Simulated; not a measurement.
A run of the program is set up as follows.

The input input.yaml:

```yaml
crystal:
  lattice:
    - [0.0, 3.123988, 3.123988]
    - [3.123988, 0.0, 3.123988]
    - [3.123988, 3.123988, 0.0]
  atoms:
    - { symbol: Ag, position: [0.25, 0.25, 0.25] }
    - { symbol: Ag, position: [0.75, 0.75, 0.75] }
    - { symbol: S, position: [0.0, 0.0, 0.0] }
hamiltonian:
  xc: pbesol
  pseudopotentials: { kind: paw_fr }
magnetization:
  noncollinear: true
  spin_orbit: true
kpoints:
  mp_grid: { grid: [5, 5, 5] }
  band_path:
    path:
      - [[0.0, 0.0, 0.0], [0.5, 0.0, 0.5], [0.5, 0.25, 0.75], [0.375, 0.375, 0.75], [0.0, 0.0, 0.0], [0.5, 0.5, 0.5], [0.625, 0.25, 0.625], [0.5, 0.25, 0.75], [0.5, 0.5, 0.5], [0.375, 0.375, 0.75]]
      - [[0.625, 0.25, 0.625], [0.5, 0.0, 0.5]]
    npoints: 14
scf:
  occupations: { method: fermi_dirac, width: 0.05 }
  n_extra_bands: 7
output:
  forces: true
  stress: true
  eigenvalues: true
  fatbands: true
```

Potentials or basis: built-in PAW.

Command:

```sh
$ dft run input.yaml --threads 2 --pin off --max-ram 5632MiB --backend cpu --events-out ev --progress --plain --runs-dir out
```

**Question.** Predict the band gap on the k mesh.

**Answer.** None (metal or under the smearing width).

**Question.** Predict the pressure.

**Answer.** -5.1 GPa.

Levels at the corners of the path, in eV from the Fermi level:
```csv
point,band 41,band 42,band 43,band 44,band 45,band 46,band 47,band 48
Γ,-0.06,-0.06,-0.06,-0.06,-0.01,-0.01,3.97,3.97
X,-2.23,-2.23,-2.00,-2.00,2.17,2.17,2.73,2.73
W,-2.09,-2.09,-1.93,-1.93,4.22,4.22,4.31,4.31
K,-2.01,-2.01,-1.53,-1.53,2.46,2.46,4.14,4.14
Γ,-0.06,-0.06,-0.06,-0.06,-0.01,-0.01,3.97,3.97
L,-0.61,-0.61,-0.43,-0.43,0.52,0.52,4.79,4.79
U,-2.01,-2.01,-1.53,-1.53,2.46,2.46,4.14,4.14
W,-2.09,-2.09,-1.93,-1.93,4.22,4.22,4.31,4.31
L,-0.61,-0.61,-0.43,-0.43,0.52,0.52,4.79,4.79
K,-2.01,-2.01,-1.53,-1.53,2.46,2.46,4.14,4.14
U,-2.01,-2.01,-1.53,-1.53,2.46,2.46,4.14,4.14
X,-2.23,-2.23,-2.00,-2.00,2.17,2.17,2.73,2.73
```

Caveat: the PAW data sets come from PBE, with cores solved anew for the run's functional, which leaves a small shift of forces and pressure.

The PBEsol band structure with spin-orbit coupling behind this (3 atoms in its input) took 12 s of wall time on 2 threads of AMD EPYC 9R45 (Zen 5), with a peak memory of 0.8 GiB. The host was shared, and the program was a development build.
